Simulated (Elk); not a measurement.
Set up this calculation in Elk 11.2.3 (patched build), as an ASE script.

| Item | Value |
| --- | --- |
| Task | equation of state |
| Functional | PBEsol |
| Dispersion | D4 |
| Potentials or basis | APW+lo converged |
| rgkmax | 10 |
| k mesh | 8 × 8 × 8 |
| Occupations | fermi-dirac, width 0.05 eV |
| Spin | no spin polarisation |
| Muffin-tin radii | Lu 2.56, N 1.65 bohr |
| gmaxvr | 20 |
| lmaxapw | 10 |
| lmaxo | 8 |
| nrmtscf | 1.5 |
| nxlo | 2 |
| lorbcnd | yes |
| nempty | 8 |
| epspot | 1e-06 |
| epsengy | 1e-05 |
| maxscl | 120 |
| tforce | yes |

The system is LuN.

```
Lu N
1.0
     0.00000    2.38300    2.38300
     2.38300    0.00000    2.38300
     2.38300    2.38300    0.00000
Lu N
1 1
Cartesian
  0.0000 0.0000 0.0000
  2.3830 2.3830 2.3830
```

One way to write it, as run:

run.py

```python
from ase.io import read
from dftd3.ase import DFTD3
from dftd4.ase import DFTD4
from ase.calculators.elk import ELK, ElkProfile

atoms = read("LuN.xyz", format="extxyz")
params = {
    'tasks': [[0]],
    'xctype': 22,
    'ngridk': [8, 8, 8],
    'rgkmax': 10.0,
    'gmaxvr': 20.0,
    'lmaxapw': 10,
    'lmaxo': 8,
    'nrmtscf': 1.5,
    'nxlo': 2,
    'lorbcnd': True,
    'nempty': 8,
    'epspot': 1e-06,
    'epsengy': 1e-05,
    'maxscl': 120,
    'stype': 3,
    'swidth': 0.001837466,
    'tforce': True,
}
atoms.calc = ELK(profile=ElkProfile(command="elk", sppath="./"), directory=".", **params)
print("forces (eV/A)")
print(atoms.get_forces().round(5))
print("energy (eV)", atoms.get_potential_energy())
for name, calc in [('D3', DFTD3(method='pbesol', damping='d3zero')), ('D3(BJ)', DFTD3(method='pbesol', damping='d3bj')), ('D4', DFTD4(method='pbesol'))]:
    copy = atoms.copy()
    copy.calc = calc
    print("dispersion", name, "energy (eV)", copy.get_potential_energy())
print("Fermi level (eV)", atoms.calc.get_fermi_level())
```

Potentials or basis: APW+lo converged.

Run with:

```bash
$ OMP_NUM_THREADS=2 python run.py
```

It gave:

The equilibrium volume is 12.82 Å³/atom, the bulk modulus is 189 GPa and the pressure derivative of the bulk modulus is 4.2.

Run time: 3 min on 2 threads of AMD EPYC 9R14 (Zen 4) (shared host).
